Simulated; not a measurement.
Runs of the program on GdNi. It takes space group Cmcm (No. 63, orthorhombic). The conventional cell has a = 3.778 Å, b = 10.365 Å, c = 4.221 Å, α = 90.00°, β = 90.00°, γ = 90.00°. Gd (site symmetry m2m) has 7 Ni at 2.90 to 2.99 Å as nearest neighbours. Around Ni (site symmetry m2m) lie 2 Ni at 2.58 Å and 6 Gd at 2.90 to 2.92 Å.

```csv
task,level,spin,cell,k mesh,points for each segment of the path,gap on the mesh (eV),pressure (GPa),moment (μB),relaxed volume (Å³/atom),largest force (eV/Å)
relaxation of cell and atoms,PBEsol,"collinear, ferromagnetic start",relaxed,8 × 8 × 6,-,-,0.0,14.40,19.50,-
band structure,PBEsol,"non-collinear, ferromagnetic start, SOC",as given,6 × 6 × 5,14,none,(a),14.44,-,0.21
band structure,RPBE,"collinear, ferromagnetic start",as given,8 × 8 × 6,14,none,2.6,14.46,-,0.06
band structure,PBEsol,"collinear, ferromagnetic start",as given,8 × 8 × 6,14,none,-4.5,(d),-,(b)
band structure,revPBE,"collinear, ferromagnetic start",as given,8 × 8 × 6,14,none,(c),14.45,-,0.08
relaxation of cell and atoms,RPBE,"collinear, ferromagnetic start",relaxed,8 × 8 × 6,-,none,0.0,14.45,21.48,-
```

Alike in all rows: potentials or basis built-in PAW; cutoff (eV) 420; smearing fermi-dirac 0.05 eV.

**Question.** Estimate the missing entries.

**Answer.** (a) -4.6; (b) 0.24; (c) 1.8; (d) 14.42.

Caveats: without U or exact exchange the f levels are misplaced, which can close gaps and shift moments and volumes; the PAW data sets come from PBE, with cores solved anew for the run's functional, which leaves a small shift of forces and pressure; spin-orbit coupling is left out, which moves the levels of the heavy elements (some runs); the plane-wave basis is chosen anew once the cell has moved, so the energies of steps on either side of that aren't comparable (some runs); the thresholds are loose for stress (some runs).

A k mesh can miss the band edges, and rows without SOC leave out spin-orbit coupling on Gd.

A gap of «none» marks a metal or a gap under the smearing width.

Wall-clock times with 4 atoms in the input: PBEsol band structure, 18 s; RPBE band structure, 27 s; revPBE band structure, 29 s; PBEsol cell relaxation, 54 s; RPBE cell relaxation, 90 s; PBEsol band structure with spin-orbit coupling, 3.9 min. They ran on 2 threads of AMD EPYC 9R45 (Zen 5) or Intel Xeon 6975P-C (Granite Rapids). Launch command: `dft run input.yaml --threads 2 --pin off --max-ram 5632MiB --backend cpu --events-out ev --progress --plain --runs-dir out`. Each time covers all that its run computed. The hosts were shared, so the times are rough. The program was a development build.
